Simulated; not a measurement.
Runs of the program on SiO2. Symmetry: P3_121, No. 152, trigonal system. The conventional cell has a = 4.915 Å, b = 4.915 Å, c = 5.431 Å, α = 90.00°, β = 90.00°, γ = 120.00°. Si (site symmetry 2) is surrounded by 4 O at 1.61 to 1.62 Å. O (site symmetry 1) has 2 Si at 1.61 to 1.62 Å as nearest neighbours. The cell comes from a database or a generator and needn't be the stable form of this composition.

```csv
task,level,cell,smearing,points for each segment of the path,gap on the mesh (eV),pressure (GPa),relaxed volume (Å³/atom),largest force (eV/Å)
relaxation of cell and atoms,revPBE+D3(BJ),relaxed,fermi-dirac 0.05 eV,-,6.02,0.0,12.39,-
relaxation of cell and atoms,PBE+D4,relaxed,fermi-dirac 0.05 eV,-,5.84,0.0,12.60,0.01
relaxation of cell and atoms,revPBE,relaxed,fermi-dirac 0.05 eV,-,5.73,0.0,13.88,-
single point,PBE,as given,gaussian 0.012 eV,-,5.95,5.5,-,(a)
band structure,BLYP,as given,fermi-dirac 0.05 eV,10,(b),7.0,-,0.27
```

Alike in all rows: potentials or basis built-in PAW; no spin polarisation; k mesh 6 × 6 × 5; cutoff (eV) 420.

**Question.** Estimate the missing entries.

**Answer.** (a) 0.28; (b) 6.01.

Caveats: odd divisions of the mesh miss points on the zone boundary, where band edges often lie, so the gap on the mesh can be too wide (some runs); the plane-wave basis is chosen anew once the cell has moved, so the energies of steps on either side of that aren't comparable (some runs); the PAW data sets come from PBE, with cores solved anew for the run's functional, which leaves a small shift of forces and pressure (some runs).

A k mesh can miss the band edges.

Wall times with 9 atoms in the input: PBE single point, 2.6 s; BLYP band structure, 12 s; PBE+D4 cell relaxation, 16 s; revPBE+D3(BJ) cell relaxation, 32 s; revPBE cell relaxation, 34 s. They ran on 4 threads of Arm Neoverse V1 or Arm Neoverse V2. Launch command: `dft run input.yaml --threads 4 --pin off --max-ram 11264MiB --backend cpu --events-out ev --progress --plain --runs-dir out`. Each time covers all that its run computed. The hosts were shared, and the program was a development build.
